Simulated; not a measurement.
The system is NiO2.

```
CELL_PARAMETERS angstrom
2.79878 0.00000 0.00000
-1.39939 2.42382 0.00000
0.00000 0.00000 4.61827
ATOMIC_POSITIONS crystal
Ni 0.00000 0.00000 0.50000
O 0.33333 0.66667 0.29396
O 0.66667 0.33333 0.70604
```

The cell comes from a database or a generator and needn't be the stable form of this composition.

* Program: an electronic-structure code
* Task: relaxation of cell and atoms
* Functional: RPBE
* Dispersion: D3(BJ)
* Potentials or basis: built-in PAW
* Cutoff: 420 eV (not typed: the program's choice for these potentials)
* k mesh: 11 × 11 × 6
* Occupations: fermi-dirac, width 0.05 eV
* Spin: collinear spin, ferromagnetic start
* Starting moments: [1.0, 0.0, 0.0] μB

At the start: volume 10.44 Å³/atom.

Problem. How do energy, volume and symmetry change on relaxing?

Solution. It ends after 10 steps and the volume is 9.94 Å³/atom (-4.8 %); space group P-3m1 (No. 164, to 0.05 Å); moment 0.00 μB per cell.

The path:
```
step  energy change (eV)  largest force (eV/Å)  volume (Å³)
   1              0.0000                0.1666        31.33
   2             -0.0085                0.0593        30.55
   3             -0.0107                0.0151        30.22
   4             -0.0106                0.0003        30.24
   5             -0.0108                0.0007        30.21
   6             -0.0067                0.0013        30.21
   7             -0.0086                0.0010        29.89
   8             -0.0073                0.0010        29.89
   9             -0.0077                0.0004        29.81
  10             -0.0072                0.0004        29.81
```

Final structure:
```
CELL_PARAMETERS angstrom
2.79355 0.00000 0.00000
-1.39678 2.41929 0.00000
0.00000 0.00000 4.41152
ATOMIC_POSITIONS crystal
Ni 0.00000 0.00000 0.50000
O 0.33333 0.66667 0.28248
O 0.66667 0.33333 0.71752
```

Caveat: the plane-wave basis is chosen anew once the cell has moved, so the energies of steps on either side of that aren't comparable; the pressure holds a Pulay correction of +0.8 GPa for the finite cutoff; the PAW data sets come from PBE, with cores solved anew for the run's functional, which leaves a small shift of forces and pressure; the starting moments weren't kept.

Run time: the RPBE+D3(BJ) cell relaxation behind this (3 atoms in its input) took 93 s of wall time on 2 threads of Intel Xeon at 2.5 GHz (Skylake/Cascade Lake), with a peak memory of 0.43 GiB. The command was `dft run input.yaml --threads 2 --pin off --max-ram 5632MiB --backend cpu --events-out ev --progress --plain --runs-dir out`. The host was shared, so the time is rough. The program was a development build.
